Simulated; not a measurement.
(100) slab cut from the bulk of Zr$_{3}$O, P6_322 (No. 182); the slab's formula is Zr3O:

```xyz
24
Lattice="5.2154 0.0000 0.0000 0.0000 5.6503 0.0000 0.0000 0.0000 28.0488" Properties=species:S:1:pos:R:3 pbc="T T T"
Zr    0.0000    4.7427    7.5000
Zr    2.6077    0.9076    7.5000
O     3.9115    0.0000    9.1311
Zr    0.0000    1.8664    9.1606
Zr    2.6077    3.7839    9.1606
Zr    2.6077    0.9588   10.7327
Zr    0.0000    4.6915   10.7327
O     1.3038    2.8252   10.7622
Zr    0.0000    1.9175   12.3933
Zr    2.6077    3.7328   12.3933
O     3.9115    2.8252   14.0244
Zr    0.0000    4.6915   14.0540
Zr    2.6077    0.9588   14.0540
Zr    2.6077    3.7839   15.6260
Zr    0.0000    1.8664   15.6260
O     1.3038    0.0000   15.6555
Zr    0.0000    4.7427   17.2866
Zr    2.6077    0.9076   17.2866
O     3.9115    0.0000   18.9177
Zr    0.0000    1.8664   18.9473
Zr    2.6077    3.7839   18.9473
Zr    2.6077    0.9588   20.5193
Zr    0.0000    4.6915   20.5193
O     1.3038    2.8252   20.5488
```

The calculation used DFT PBE, scalar-relativistic, plane waves, PAW. Settings: cutoff 420 eV, Γ-centred mesh 7×6×1 on the computed 24-atom cell, Gaussian smearing of 0.10 eV; no spin polarisation. The cell repeats along c with a dipole correction in the vacuum.

Question: What forces act on the atoms?

Answer:
```csv
atom,Fx (eV/Å),Fy (eV/Å),Fz (eV/Å)
Zr1,0.175,-0.654,0.940
Zr2,-0.175,0.654,0.940
O3,0.000,0.000,-0.789
Zr4,0.081,0.161,-0.284
Zr5,-0.081,-0.161,-0.284
Zr6,-0.090,0.030,-0.205
Zr7,0.090,-0.030,-0.205
O8,0.000,0.000,-0.047
Zr9,-0.037,-0.009,-0.029
Zr10,0.037,0.009,-0.029
O11,0.000,0.000,0.015
Zr12,-0.020,-0.008,0.015
Zr13,0.020,0.008,0.015
Zr14,-0.016,0.041,-0.034
Zr15,0.016,-0.041,-0.034
O16,0.000,0.000,-0.043
Zr17,0.190,0.085,0.110
Zr18,-0.190,-0.085,0.110
O19,0.000,0.000,0.420
Zr20,0.270,0.089,1.098
Zr21,-0.270,-0.089,1.098
Zr22,-1.006,1.354,-0.956
Zr23,1.006,-1.354,-0.956
O24,0.000,0.000,-0.866
```

Cost: 1 run of about 4.1 core-minutes, on Intel Xeon 6975P-C (Granite Rapids) (shared hosts).